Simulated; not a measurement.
# Ti3In (Fm-3m): a series of runs

Runs on Ti3In. Level: PBEsol. Tasks: band structure, phonons, elastic constants.

Everything below comes from runs of the program. Logs are shortened: lines on timing, memory, paths and dates and some standing lists are left out, and cuts for length are marked.

**1. The crystal as given**

The structure is cubic, space group Fm-3m (No. 225). The conventional cell has a = 6.642 Å, b = 6.642 Å, c = 6.642 Å, α = 90.00°, β = 90.00°, γ = 90.00°. In (site symmetry m-3m) has 8 Ti at 2.88 Å as nearest neighbours. Ti (site symmetry -43m) is surrounded by 4 In at 2.88 Å and 4 Ti at 2.88 Å. Around Ti (site symmetry m-3m) lie 8 Ti at 2.88 Å.

The cell comes from a database or a generator and needn't be the stable form of this composition.

**2. Band structure, PBEsol, spin-orbit coupling, no magnetisation**

Input file input.yaml:

```yaml
crystal:
  lattice:
    - [0.0, 3.321058, 3.321058]
    - [3.321058, 0.0, 3.321058]
    - [3.321058, 3.321058, 0.0]
  atoms:
    - { symbol: In, position: [0.5, 0.5, 0.5] }
    - { symbol: Ti, position: [0.25, 0.25, 0.25] }
    - { symbol: Ti, position: [0.0, 0.0, 0.0] }
    - { symbol: Ti, position: [0.75, 0.75, 0.75] }
hamiltonian:
  xc: pbesol
  pseudopotentials: { kind: paw_fr }
magnetization:
  noncollinear: true
  spin_orbit: true
kpoints:
  mp_grid: { grid: [7, 7, 7] }
  band_path:
    path:
      - [[0.0, 0.0, 0.0], [0.5, 0.0, 0.5], [0.5, 0.25, 0.75], [0.375, 0.375, 0.75], [0.0, 0.0, 0.0], [0.5, 0.5, 0.5], [0.625, 0.25, 0.625], [0.5, 0.25, 0.75], [0.5, 0.5, 0.5], [0.375, 0.375, 0.75]]
      - [[0.625, 0.25, 0.625], [0.5, 0.0, 0.5]]
    npoints: 14
scf:
  occupations: { method: fermi_dirac, width: 0.05 }
  n_extra_bands: 10
output:
  forces: true
  stress: true
  eigenvalues: true
  fatbands: false
```

Potentials or basis: built-in PAW.

Command:

```sh
$ dft run input.yaml --threads 2 --pin off --max-ram 5632MiB --backend cpu --events-out ev --progress --plain --runs-dir out
```

Log:

```text
Warning: RAYON_NUM_THREADS=2 ignored (pool sized by the plan → 2); use --threads N
scf.n_extra_bands = 10 over 49 filled bands (N_el = 49.0): the run solves 59 bands
Engine: dft, aarch64-unknown-linux-gnu
Pseudopotentials: kind: paw_fr
Pseudopotential: In, paw_fr, valence charge 13, recommended cutoff 420 eV (normal), In.paw#standard-fr
Pseudopotential: Ti, paw_fr, valence charge 12, recommended cutoff 420 eV (normal), Ti.paw#standard-fr
Functional definition: PBEsol
  exchange = pbesol_x
  correlation = pbesol_c
non-collinear run that drives no moment, with spin-orbit: no starting moment large enough to seed its density (crystal.atoms[].spin), no starting occupations that ask for one, no magnetisation constraint and no magnetic field, so the semilocal B_xc is pinned to zero
Crystal: 4 atoms, lattice volume = 73.259 Å³
Basis set: ecut = 420 eV, 1459 PW (Γ), exchange–correlation on 64×64×64 points (8 copies of the dense FFT grid, shifted against one another)
Bands: 59, of which v1, the nominal top of the filled ones, is band 49 counted from 1 (48 counted from 0)
Symmetry: 48 space group operations + 48 with time reversal
Magnetic group: BNS 225.117 (UNI 1619), of the structure as read, at distance tolerance 4.2e-5 Å
k-points: 20 of 343
Projection manifold: j_resolved (fully-relativistic pseudo-atomic orbitals)
Non-local potential: In, projectors of the file, l = 0: 2, l = 1: 4, l = 2: 4, l = 3: 4
Non-local potential: Ti, projectors of the file, l = 0: 3, l = 1: 4, l = 2: 6, l = 3: 2
PAW form: soft (Blöchl's): semilocal exchange-correlation on the pseudo side does not see the compensation charge
PAW frozen core: In, regenerated for the run's functional, and the local potential with it (the file was generated under x = pbe(κ = 0.804, μ = 0.2195149727645171), c = pbe(β = 0.06672455060314922))
PAW frozen core: Ti, regenerated for the run's functional, and the local potential with it (the file was generated under x = pbe(κ = 0.804, μ = 0.2195149727645171), c = pbe(β = 0.06672455060314922))
PAW one-centre angular grid: In, 590 points (default); XC on 64 Gauss nodes
PAW one-centre angular grid: Ti, 590 points (default); XC on 96 Gauss nodes
Initial density: superposition of atomic densities (chi_scale 0.1, normalization cell, long waves kept (reshape's long-wave potential 0.00 eV rms))
Initial wavefunctions: pseudopotential atomic-orbital guess
Functional: x = pbesol(κ = 0.804, μ = 0.12345679012345678), c = pbesol(β = 0.046)
SCF iter   1: F=—  HF=-12950.260322 eV  |F-HF|=—  |Δ(HF+E_count)|=         —  Δρ=5.26e-2  dr2=3.31e0  dr2_m=0.00e0 (ungated)  ethr=3.10e-3  |M|=0.00e0 ∫|m|=0.00e0 μB  |m|>n=0.0e0 m-floor=0.0e0 τ_xc=0.0e0  β_m=0.30  ⟨swp⟩=5.8  Hψ=5524  notcnv=0  defer=1
preconditioner: auto → Kerker (q_TF=auto, 2.551 Å⁻¹)  [metal: Δε(μ)=0.017 eV  Ē_g=6.844 eV  σ=0.050 eV  W_gap=0.08  n_scr=14 (ndim 8)  ℏωp=21.7 eV  f_vac=0.000  D(μ)=7.44/eV (n_scr^D=112)]
spin=Noncollinear: Kerker preconditioning applied to the charge; magnetization (m_x, m_y, m_z) channels mix plain (no charge-response kernel on spin).
SCF iter   2: F=—  HF=-12949.758536 eV  |F-HF|=—  |Δ(HF+E_count)|=   5.02e-1  Δρ=3.35e-2  dr2=1.15e0  dr2_m=0.00e0 (ungated)  ethr=3.10e-3  |M|=0.00e0 ∫|m|=0.00e0 μB  |m|>n=0.0e0 m-floor=0.0e0 τ_xc=0.0e0  β_m=0.36  ⟨swp⟩=3.4  Hψ=2036  notcnv=0  defer=12
SCF iter   3: F=—  HF=-12949.545779 eV  |F-HF|=—  |Δ(HF+E_count)|=   2.13e-1  Δρ=2.24e-2  dr2=6.38e-1  dr2_m=0.00e0 (ungated)  ethr=2.36e-3  |M|=0.00e0 ∫|m|=0.00e0 μB  |m|>n=0.0e0 m-floor=0.0e0 τ_xc=0.0e0  β_m=0.46  ⟨swp⟩=2.5  Hψ=1546  notcnv=0  defer=12
SCF iter   4: F=—  HF=-12949.392091 eV  |F-HF|=—  |Δ(HF+E_count)|=   1.54e-1  Δρ=8.09e-3  dr2=5.46e-2  dr2_m=0.00e0 (ungated)  ethr=1.30e-3  |M|=0.00e0 ∫|m|=0.00e0 μB  |m|>n=0.0e0 m-floor=0.0e0 τ_xc=0.0e0  β_m=0.67  ⟨swp⟩=2.1  Hψ=1869  notcnv=0  defer=12
SCF iter   5: F=—  HF=-12949.371537 eV  |F-HF|=—  |Δ(HF+E_count)|=   2.06e-2  Δρ=1.62e-3  dr2=1.39e-3  dr2_m=0.00e0 (ungated)  ethr=1.11e-4  |M|=0.00e0 ∫|m|=0.00e0 μB  |m|>n=0.0e0 m-floor=0.0e0 τ_xc=0.0e0  β_m=0.65  ⟨swp⟩=2.5  Hψ=1787  notcnv=0  defer=12
SCF iter   6: F=—  HF=-12949.371013 eV  |F-HF|=—  |Δ(HF+E_count)|=   5.24e-4  Δρ=5.12e-4  dr2=1.78e-4  dr2_m=0.00e0 (ungated)  ethr=2.84e-6  |M|=0.00e0 ∫|m|=0.00e0 μB  |m|>n=0.0e0 m-floor=0.0e0 τ_xc=0.0e0  β_m=0.75  ⟨swp⟩=2.3  Hψ=2433  notcnv=0  defer=9
SCF iter   7: F=—  HF=-12949.371016 eV  |F-HF|=—  |Δ(HF+E_count)|=   2.85e-6  Δρ=1.62e-4  dr2=1.31e-5  dr2_m=0.00e0 (ungated)  ethr=3.62e-7  |M|=0.00e0 ∫|m|=0.00e0 μB  |m|>n=0.0e0 m-floor=0.0e0 τ_xc=0.0e0  β_m=0.87  ⟨swp⟩=2.0  Hψ=1633  notcnv=0  defer=9
SCF iter   8: F=—  HF=-12949.371016 eV  |F-HF|=—  |Δ(HF+E_count)|=   2.34e-7  Δρ=3.08e-5  dr2=7.97e-7  dr2_m=0.00e0 (ungated)  ethr=2.66e-8  |M|=0.00e0 ∫|m|=0.00e0 μB  |m|>n=0.0e0 m-floor=0.0e0 τ_xc=0.0e0  β_m=0.94  ⟨swp⟩=2.0  Hψ=1499  notcnv=0  defer=9
SCF iter   9: F=—  HF=-12949.371016 eV  |F-HF|=—  |Δ(HF+E_count)|=   5.04e-8  Δρ=1.38e-5  dr2=2.49e-7  dr2_m=0.00e0 (ungated)  ethr=2.04e-10  |M|=0.00e0 ∫|m|=0.00e0 μB  |m|>n=0.0e0 m-floor=0.0e0 τ_xc=0.0e0  β_m=0.97  ⟨swp⟩=9.0  Hψ=4625  notcnv=0
SCF iter  10: F=-12949.371016 eV  HF=-12949.371016 eV  |F-HF|=3.64e-11  |Δ(HF+E_count)|=   1.82e-8  Δρ=8.70e-7  dr2=4.10e-10  dr2_m=0.00e0 (ungated)  ethr=2.04e-10  |M|=0.00e0 ∫|m|=0.00e0 μB  |m|>n=0.0e0 m-floor=0.0e0 τ_xc=0.0e0  ⟨swp⟩=4.3  Hψ=3508  notcnv=0
SCF 1 converged in 10 iterations: F = -12949.371016 eV  dr2 = 4.10e-10
NSCF: frozen V_eff on 142 k-points
SCF converged after 10 iterations
Magnetization: |M| = 0.0000 μB,  M = (+0.0000, +0.0000, +0.0000) μB
Absolute magnetization: 0.0000 μB (∫|m|)
  site 0: m = (+0.0000, +0.0000, +0.0000) μB, |m| = 0.0000 μB  (R = 1.19 Å)
  site 1: m = (+0.0000, +0.0000, +0.0000) μB, |m| = 0.0000 μB  (R = 1.19 Å)
  site 2: m = (+0.0000, +0.0000, +0.0000) μB, |m| = 0.0000 μB  (R = 1.19 Å)
  site 3: m = (+0.0000, +0.0000, +0.0000) μB, |m| = 0.0000 μB  (R = 1.19 Å)
Free energy (F): -12949.371016 eV
Harris-Foulkes:  -12949.371016 eV  (|F-HF|=3.64e-11)
Internal energy: -12949.302410 eV  (E = F + TS)
E sigma→0 (E₀):  -12949.336713 eV
Entropy (-TS):   -0.068606 eV (-17.152 meV/atom)
Fermi energy:    13.023068 eV
--- Per-component energies (eV) ---
  E_band       = -459.275553
  E_kinetic    = 1060.516304
  E_local      = -3385.043660  (includes V_loc(G=0)·N_el)
  E_nonlocal   = 397.505280
  E_hartree    = 1373.839259
  E_xc         = -503.928548
  E_vxc        = -464.875333  (∫ρ·V_xc dr)
  E_paw        = -7154.117301  (= ΣΔE_a)
  E_vpaw       = -815.056926  (= ΣTr[D̂ρ^β])
  E_aug_tail   = 0.000352  (compensation charges beyond the density's cutoff)
  E_ewald      = -4738.732820
  E_core_change = 0.658724  (= ΣΔE_core)
  E_smearing   = -0.068606  (= −TS)
  E_closure    = -0.000000  (closes the sum)
  Σ components = -12949.371016   (vs F -12949.371016, Δ=0.00e0)
--- Forces (eV/Å), atoms counted from 1 ---
  atom   1  In     0.00000000    -0.00000000     0.00000000
  atom   2  Ti    -0.00000000     0.00000000     0.00000000
  atom   3  Ti     0.00000000     0.00000000     0.00000000
  atom   4  Ti    -0.00000000     0.00000000    -0.00000000
  max |Σ_I F_I| component: 3.24e-17 eV/Å
--- Stress (GPa, compression-positive) ---
       -5.392625      -0.000000      -0.000000
       -0.000000      -5.392625      -0.000000
        0.000000       0.000000      -5.392625
  P = ⅓ Tr σ = -5.3926 GPa (-53.926 kbar)
--- Band table (eV; the first three rows and the last of 20) ---
  k-point 0: bands = ["-43.4998", "-43.4998", "-43.4622", "-43.4622", "-43.1570", "-43.1570", "-20.3310", "-20.3310", "-20.3107", "-20.3107", "-19.9392", "-19.9392", "-19.6787", "-19.6787", "-19.6787", "-19.6787", "-19.6588", "-19.6588", "-19.6588", "-19.6588", "-19.2783", "-19.2783", "-19.2783", "-19.2783", "-1.3081", "-1.3081", "-1.3081", "-1.3081", "-0.4837", "-0.4837", "-0.4488", "-0.4488", "-0.4488", "-0.4488", "5.1015", "5.1015", "11.2103", "11.2103", "11.3756", "11.3756", "11.3756", "11.3756", "11.7618", "11.7618", "11.7618", "11.7618", "13.0473", "13.0473", "13.0511", "13.0511", "13.0511", "13.0511", "15.2624", "15.2624", "15.2624", "15.2624", "15.2937", "15.2937", "15.6583"]
  k-point 1: bands = ["-43.4968", "-43.4968", "-43.4634", "-43.4634", "-43.1588", "-43.1588", "-20.3309", "-20.3309", "-20.3081", "-20.3081", "-19.9591", "-19.9591", "-19.6911", "-19.6911", "-19.6766", "-19.6766", "-19.6498", "-19.6498", "-19.6361", "-19.6361", "-19.2874", "-19.2874", "-19.2750", "-19.2750", "-1.3077", "-1.3077", "-1.3072", "-1.3072", "-0.4838", "-0.4838", "-0.4482", "-0.4482", "-0.4459", "-0.4459", "5.3230", "5.3230", "10.9423", "10.9423", "11.1925", "11.1925", "11.2674", "11.2674", "12.0132", "12.0132", "12.0286", "12.0286", "12.9318", "12.9318", "12.9975", "12.9975", "13.0004", "13.0004", "14.7909", "14.7909", "15.0100", "15.0100", "15.0155", "15.0155", "15.6103"]
  k-point 2: bands = ["-43.4893", "-43.4893", "-43.4668", "-43.4668", "-43.1630", "-43.1630", "-20.3294", "-20.3294", "-20.3013", "-20.3013", "-20.0007", "-20.0007", "-19.7078", "-19.7078", "-19.6597", "-19.6597", "-19.6407", "-19.6407", "-19.6040", "-19.6040", "-19.3064", "-19.3064", "-19.2675", "-19.2675", "-1.3069", "-1.3069", "-1.3054", "-1.3054", "-0.4841", "-0.4841", "-0.4471", "-0.4471", "-0.4396", "-0.4396", "5.9417", "5.9417", "10.0505", "10.0505", "11.1142", "11.1142", "11.2089", "11.2089", "12.4349", "12.4349", "12.4508", "12.4508", "12.6463", "12.6463", "12.9339", "12.9339", "12.9357", "12.9357", "14.2376", "14.2376", "14.5274", "14.5274", "14.5351", "14.5351", "15.5406"]
  k-point 19: bands = ["-43.4748", "-43.4748", "-43.4741", "-43.4741", "-43.1703", "-43.1703", "-20.3198", "-20.3198", "-20.3014", "-20.3014", "-20.0669", "-20.0669", "-19.6980", "-19.6980", "-19.6489", "-19.6489", "-19.6194", "-19.6194", "-19.5849", "-19.5849", "-19.2998", "-19.2998", "-19.2818", "-19.2818", "-1.3078", "-1.3078", "-1.3054", "-1.3054", "-0.4861", "-0.4861", "-0.4454", "-0.4454", "-0.4382", "-0.4382", "7.3041", "7.3041", "9.8577", "9.8577", "9.9928", "9.9928", "11.1032", "11.1032", "11.9866", "11.9866", "12.6228", "12.6228", "12.7941", "12.7941", "13.0920", "13.0920", "13.6373", "13.6373", "13.6603", "13.6603", "13.7991", "13.7991", "14.5596", "14.5596", "15.0682"]
```

It took 72 s on 2 threads of Arm Neoverse V2, shared host; peak memory 0.87 GiB.

What came out:

* Free energy: -12949.3710 eV
* Pressure: -5.4 GPa
* Band gap on the k mesh: none (metal or under the smearing width)

Levels at the corners of the path, in eV from the Fermi level:
```
point  band 44  band 45  band 46  band 47  band 48  band 49  band 50  band 51  band 52  band 53
    Γ    -1.26    -1.26    -1.26     0.02     0.02     0.03     0.03     0.03     0.03     2.24
    X    -0.88    -0.73    -0.73    -0.21    -0.21    -0.05    -0.05    -0.05    -0.05     0.91
    W    -0.91    -0.36    -0.36    -0.35    -0.35     0.03     0.03     0.64     0.64     0.66
    K    -1.29    -0.43    -0.43    -0.13    -0.13     0.10     0.10     0.46     0.46     0.57
    Γ    -1.26    -1.26    -1.26     0.02     0.02     0.03     0.03     0.03     0.03     2.24
    L    -0.47    -0.35    -0.35    -0.35    -0.35     0.05     0.05     0.05     0.05     0.88
    U    -1.29    -0.43    -0.43    -0.13    -0.13     0.10     0.10     0.46     0.46     0.57
    W    -0.91    -0.36    -0.36    -0.35    -0.35     0.03     0.03     0.64     0.64     0.66
    L    -0.47    -0.35    -0.35    -0.35    -0.35     0.05     0.05     0.05     0.05     0.88
    K    -1.29    -0.43    -0.43    -0.13    -0.13     0.10     0.10     0.46     0.46     0.57
    U    -1.29    -0.43    -0.43    -0.13    -0.13     0.10     0.10     0.46     0.46     0.57
    X    -0.88    -0.73    -0.73    -0.21    -0.21    -0.05    -0.05    -0.05    -0.05     0.91
```

Caveat: the PAW data sets come from PBE, with cores solved anew for the run's functional, which leaves a small shift of forces and pressure.

(Part 1 of 2 ends here.)
